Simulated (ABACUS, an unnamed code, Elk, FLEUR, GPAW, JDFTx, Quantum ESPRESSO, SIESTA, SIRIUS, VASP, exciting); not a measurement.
## Sr: 12 runs at one level of theory

```
Sr
1.0
     0.00000    3.04235    3.04235
     3.04235    0.00000    3.04235
     3.04235    3.04235    0.00000
Sr
1
Direct
  0.00000 0.00000 0.00000
```

Alike in all runs: task equation of state; functional PBE; k mesh 8 × 8 × 8; occupations fermi-dirac, width 0.05 eV; no spin polarisation; no spin-orbit coupling.

| program and potentials | plane-wave cutoff (eV) | notes | equilibrium volume (Å³/atom) | bulk modulus (GPa) |
| --- | --- | --- | --- | --- |
| SIESTA, files PseudoDojo sr-pbe-0.4.1-standard, DZP (energy shift 0.003 Ry; two zetas on semicore shells; d shell added on Sr) | - | atomic basis | 54.58 | 12.3 |
| JDFTx, PseudoDojo-SR-PBE-0.5-standard | 925 | - | 54.69 | 11.7 |
| Quantum ESPRESSO, SSSP 1.3 efficiency PBE | 748 | - | 54.74 | 11.7 |
| GPAW, GPAW PAW data sets (gpaw-data 1.2.1) | 600 | - | 55.05 | 11.7 |
| exciting, all-electron LAPW+lo, shipped species files, valence relativity iora* | - | - | 54.72 | 11.6 |
| SIRIUS, PseudoDojo 0.4.1 PBE standard (scalar relativistic) | 937 | - | 54.69 | 11.7 |
| unnamed code, unnamed-code PAW (earlier soft set) | 420 | - | 54.69 | 11.7 |
| unnamed code, all-electron LAPW, scalar-relativistic | - | - | 54.69 | 11.7 |
| Elk, all-electron APW+lo, large basis | - | - | 54.70 | 11.7 |
| VASP, PBE PAW files Sr_sv, 520 eV | 520 | - | 54.76 | 11.7 |
| FLEUR, all-electron, FLAPW | - | - | 54.69 | 11.7 |
| ABACUS, PseudoDojo NC SR 0.4.1 PBE standard, plane waves | 925 | - | 54.69 | 11.7 |

The equilibrium volume spans 54.58 (SIESTA, files PseudoDojo sr-pbe-0.4.1-standard, DZP (energy shift 0.003 Ry; two zetas on semicore shells; d shell added on Sr)) to 55.05 Å³/atom (GPAW, GPAW PAW data sets (gpaw-data 1.2.1)), with all-electron results at 54.69 to 54.72. The bulk modulus spans 11.6 (exciting, all-electron LAPW+lo, shipped species files, valence relativity iora*) to 12.3 GPa (SIESTA, files PseudoDojo sr-pbe-0.4.1-standard, DZP (energy shift 0.003 Ry; two zetas on semicore shells; d shell added on Sr)), with all-electron results at 11.6 to 11.7. The bulk modulus of SIESTA, files PseudoDojo sr-pbe-0.4.1-standard, DZP (energy shift 0.003 Ry; two zetas on semicore shells; d shell added on Sr) lies far from the others; the cause wasn't traced. Rows in atomic bases carry the error of their basis and grid, which can be large. For a metal such a mesh isn't converged, which the comparison doesn't need.

Differences between rows come from potentials, basis sets and numerical settings, since the functional is the same but for its coding. Runs on potential files found faulty are left out.

Time and hardware: PBE equation of state in the unnamed code (2 runs), 5.2 to 20 s each on one thread. The hosts were shared, so the times are rough. The unnamed code was a development build. The version of Quantum ESPRESSO was 7.5.
